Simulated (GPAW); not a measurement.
Runs of GPAW 26.7.0 on MnO. Symmetry: Fm-3m, No. 225, cubic system. The conventional cell has a = 4.448 Å, b = 4.448 Å, c = 4.448 Å, α = 90.00°, β = 90.00°, γ = 90.00°. Mn (site symmetry m-3m) has 6 O at 2.22 Å as nearest neighbours. O (site symmetry m-3m) has 6 Mn at 2.22 Å as nearest neighbours. The cell is a database's computed one.

```tsv
task	level	potentials or basis	U	cell	k mesh	cutoff (eV)	smearing	band path	band points	random start of the orbitals	smearing order	optimizer	grid spacing	mesh quality	gap on the mesh (eV)	pressure (GPa)	moment (μB)	relaxed volume (Å³/atom)
hyperfine couplings	RPBE	the program's PAW data sets (release 1.2.1) made for this functional, fd	-	as given	10 × 10 × 10	-	fermi-dirac 0.05 eV	-	-	-	-	-	0.16 Å	not flagged	none	-	4.81	-
band structure	PBEsol+U	PAW data sets generated in the run's folder for this functional, pw	Mn d U = 4 eV	as given	10 × 10 × 10	800	fermi-dirac 0.05 eV	GXWKGLUWLK,UX	80	-	-	-	-	not flagged	-	3.5	5.00	-
electron localisation function	BP86	PAW data sets generated in the run's folder for this functional, pw	-	as given	5 × 5 × 5	680	methfessel-paxton 0.005 eV	-	-	yes	1	-	-	coarse	none	(c)	4.71	-
single point	PBE	GPAW PAW data sets (gpaw-data 1.2.1), pw	-	as given	10 × 10 × 10	800	fermi-dirac 0.05 eV	-	-	-	-	-	-	not flagged	none	1.4	4.77	-
band structure	PBEsol+U	PAW data sets generated in the run's folder for this functional, pw	Mn d U = 2 eV	as given	10 × 10 × 10	800	fermi-dirac 0.05 eV	GXWKGLUWLK,UX	80	-	-	-	-	not flagged	-	(a)	5.00	-
band structure	PBEsol+U	PAW data sets generated in the run's folder for this functional, pw	Mn d U = 6 eV	as given	10 × 10 × 10	800	fermi-dirac 0.05 eV	GXWKGLUWLK,UX	80	-	-	-	-	not flagged	0.57	4.9	5.00	-
band structure	PBEsol+U	PAW data sets generated in the run's folder for this functional, pw	Mn d U = 1 eV	as given	10 × 10 × 10	800	fermi-dirac 0.05 eV	GXWKGLUWLK,UX	80	-	-	-	-	not flagged	-	-0.4	4.93	-
relaxation of cell and atoms	PBEsol+D4	PAW data sets generated in the run's folder for this functional, pw	-	relaxed	9 × 9 × 9	800	fermi-dirac 0.05 eV	-	-	-	-	BFGS	-	not flagged	none	-0.1	4.59	10.44
band structure	PBE	GPAW PAW data sets (gpaw-data 1.2.1), pw	-	as given	7 × 7 × 7	800	fermi-dirac 0.05 eV	GXWKGLUWLK,UX	80	-	-	-	-	not flagged	-	-0.2	4.69	-
band structure	PBEsol+U	PAW data sets generated in the run's folder for this functional, pw	Mn d U = 3 eV	as given	10 × 10 × 10	800	fermi-dirac 0.05 eV	GXWKGLUWLK,UX	80	-	-	-	-	not flagged	-	2.7	5.00	-
relaxation of cell and atoms	PBEsol+D3	PAW data sets generated in the run's folder for this functional, pw	-	relaxed	9 × 9 × 9	800	fermi-dirac 0.05 eV	-	-	-	-	BFGS	-	not flagged	none	0.1	4.56	(b)
band structure	vdW-DF	GPAW PAW data sets (gpaw-data 1.2.1), pw	-	as given	7 × 7 × 7	800	fermi-dirac 0.05 eV	GXWKGLUWLK,UX	60	-	-	-	-	not flagged	-	-	4.72	-
```

Alike in all rows: spin collinear, ferromagnetic start.

Task: Fill in the values left out.

Result: (a) 1.9; (b) 10.31; (c) -0.7.

Caveats: some runs use coarse meshes; a cell with one magnetic atom can't hold antiferromagnetic order, which such compounds often take; semilocal functionals often make such compounds metallic where correlation or magnetic order opens a gap, which also shifts bond lengths (some runs); each step starts from the last one's moments, so a moment once lost doesn't come back (some runs); the real-space grid changes only in steps as the cell moves (some runs); pairwise dispersion overbinds metals, which lowers pressure and volume (some runs); the dipolar part lacks the spin inside other atoms' spheres (some runs).

A k mesh can miss the band edges.

A gap of «none» marks a metal or a gap under the smearing width.

Not every run made on this cell is shown here.

Time and hardware: 12 timed runs behind this (inputs of 2 atoms) took 27 s to 14 min of wall time each (median 2 min), on one thread of various Arm Neoverse and Intel Xeon processors. Among them: vdW-DF band structure, 35 s; PBE single point, 48 s; PBE band structure, 77 s; PBEsol+U band structure (5 runs), 1.9 to 2 min each; PBEsol+D3 cell relaxation, 5.4 min; PBEsol+D4 cell relaxation, 14 min. Each time covers all that its run computed. The hosts were shared with other jobs, which can slow a run.
